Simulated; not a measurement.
C as a strained film

Method: DFT LDA, scalar-relativistic, plane waves, PAW. Settings: 420 eV cutoff, 18×18×2 k-mesh, Gaussian smearing of 0.01 eV, no spin polarisation.

Reference structure (relaxed):

```xyz
12
Lattice="2.4448 0.0000 0.0000 -1.2224 2.1173 0.0000 0.0000 0.0000 20.7271" Properties=species:S:1:pos:R:3 pbc="T T T"
C     0.0000    0.0000   19.0624
C     0.0000    1.4115   19.0619
C     0.0000    0.0000   15.4833
C     0.0000    1.4115   15.4827
C     1.2224    0.7058    5.2444
C     0.0000    0.0000    5.2438
C     1.2224    0.7058    1.6652
C     0.0000    0.0000    1.6647
C     0.0000    1.4115   12.1534
C     1.2224    0.7058   12.1529
C     0.0000    1.4115    8.5742
C     1.2224    0.7058    8.5737
```

The a-b plane is strained alike in both directions, as on a substrate, while c and the atoms relax within the symmetry that the strain leaves. Stress is positive in compression; energies are free energies at the smearing used, per atom. In a metal the modulus and the response of c depend on the k mesh and the smearing, and in simple metals such as Al they can be off by tens of per cent.

```
strain (%) c (Å)  σ in plane (GPa)  ΔE (meV/atom)
      -3.0  20.5235             44.11          68.27
      -2.0  20.5889             27.92          29.55
      -1.0  20.6420             13.26           7.19
      +0.0  20.7271              0.00           0.00
      +1.0  20.7377            -12.00           6.84
      +2.0  20.7838            -22.83          26.73
      +3.0  20.8390            -32.57          58.66
```

Q: Get the biaxial modulus twice, from the stresses and from the energies of the innermost pair.

A: From stress: M = −Δσ/Δε = (13.26 − (-12.00)) / 0.020 = 1263 GPa. Two in-plane directions each store σε/2, so the energy density is Mε²: M = (mean ΔE)/(V ε²) = 7.02 meV / (8.941 Å³ × 0.010²) × 0.16022 GPa Å³/meV = 1258 GPa. The two agree.

Q: How well does Mε², with M from the stresses, predict the outermost points?

A: 63.5 meV predicted against 68.3 computed at -3.0 %; 63.5 meV predicted against 58.7 computed at +3.0 %. Compression costs more than stretching, the usual sign of bonds that stiffen as they shorten.

Q: How does c respond, and up to what thickness can a film with 1 % or 2 % misfit stay coherent on a thick substrate?

A: c grows with the plane (ε_c = 0.23 ε), an auxetic response; the isotropic formula r = 2ν/(1 − ν) gives ν = -0.13. A film of thickness h stores Mε²h per area, 126.3 mJ/m² per nm at 1 %. The Matthews–Blakeslee balance for pure edge misfit dislocations, h = b/(8πf(1 + ν)) × (ln(h/b) + 1), with b taken as the in-plane vector a = 2.44 Å, solved by iteration, gives 4.3 nm at f = 1 % and 1.6 nm at 2 %. This is an isotropic estimate in which the moduli cancel; the real Burgers vector, glide system, anisotropy and slow kinetics can shift it by a factor of a few, mostly upward.

The modulus of 1263 GPa belongs to the carbon sheets, where in-plane strain works directly against short σ bonds reinforced by delocalised π bonding. The coordinates describe a graphitic stacking that alternates eclipsed and shifted neighbours, not ordinary Bernal graphite. The eclipsed gaps are wider, as expected from stronger Pauli repulsion between π clouds lying atom over atom.

Between the sheets the binding is weak, so c is poorly constrained. It rises at every step, but very unevenly, with almost no change from +0.0 to +1.0 %. This suggests a shallow energy minimum that is not tightly relaxed, making the coefficient 0.23 less secure than the in-plane modulus. The auxetic sign is also delicate because LDA lacks the long-range dispersion that largely holds graphite together.

The value ν = -0.13 is not a material Poisson ratio, since an isotropic relation cannot join stiff sheets to soft gaps. Nor do the coherence thicknesses carry over to a weakly bound film, which could relieve misfit by sliding at the interface.

Wall time of the runs with 12 atoms in the input, where recorded: LDA single point, 21 s on one thread of Arm Neoverse V1; LDA cell relaxation (6 runs), 84 s to 2.7 min each on one thread of virtual AMD Turin (Zen 5). Launch command: `dft run input.yaml --threads 1 --pin off --max-ram 2560MiB --backend cpu --events-out ev --progress --plain --runs-dir out`. The times give a sense of scale, and aren't a controlled comparison. The hosts were shared with other jobs. The program was a development build.
